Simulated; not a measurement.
Crystal: EuZn2P2.

```
CELL_PARAMETERS angstrom
4.06419 0.00000 0.00000
-2.03209 3.51969 0.00000
0.00000 0.00000 6.91073
ATOMIC_POSITIONS crystal
Eu 0.00000 0.00000 0.00000
Zn 0.33333 0.66667 0.63406
Zn 0.66667 0.33333 0.36594
P 0.33333 0.66667 0.27023
P 0.66667 0.33333 0.72977
```

The cell is a database's computed one.

Base run:

| Quantity | Value |
| --- | --- |
| Program | unnamed code |
| Functional | LDA |
| Potentials or basis | built-in PAW |
| Cutoff | 420 eV (not typed: the program's choice for these potentials) |
| k mesh | 8 × 8 × 4 |
| Occupations | fermi-dirac, width 0.05 eV |
| Spin | collinear spin, ferromagnetic start |
| Starting moments | [7.0, 0.0, 0.0, 0.0, 0.0] μB |

Its results: band gap on the k mesh none (metal or under the smearing width); pressure -5.6 GPa; net moment 6.98 μB per cell; site moments Eu +6.72; Zn +0.01; P -0.02 μB; largest force 0.064 eV/Å.

The run is repeated on the same cell with these changes: functional from LDA to PBE. What comes out?

Band gap on the k mesh none (metal or under the smearing width); pressure 0.5 GPa; net moment 7.00 μB per cell; site moments Eu +6.73; Zn +0.00; P -0.02 μB; largest force 0.202 eV/Å.

PBE binds less tightly than LDA, so the same cell stands under more pressure.

Caveats: spin-orbit coupling is left out, which moves the levels of the heavy elements; a cell with one magnetic atom can't hold antiferromagnetic order, which such compounds often take; without U or exact exchange the f levels are misplaced, which can close gaps and shift moments and volumes; the PAW data sets come from PBE, with cores solved anew for the run's functional, which leaves a small shift of forces and pressure (some runs).

Wall times with 5 atoms in the input: PBE band structure, 51 s; LDA band structure, 54 s. They ran on 2 threads of Intel Xeon at 2.5 GHz (Skylake/Cascade Lake). Launch command: `dft run input.yaml --threads 2 --pin off --max-ram 5632MiB --backend cpu --events-out ev --progress --plain --runs-dir out`. This isn't a like-for-like benchmark. The hosts were shared with other jobs. The program was a development build.
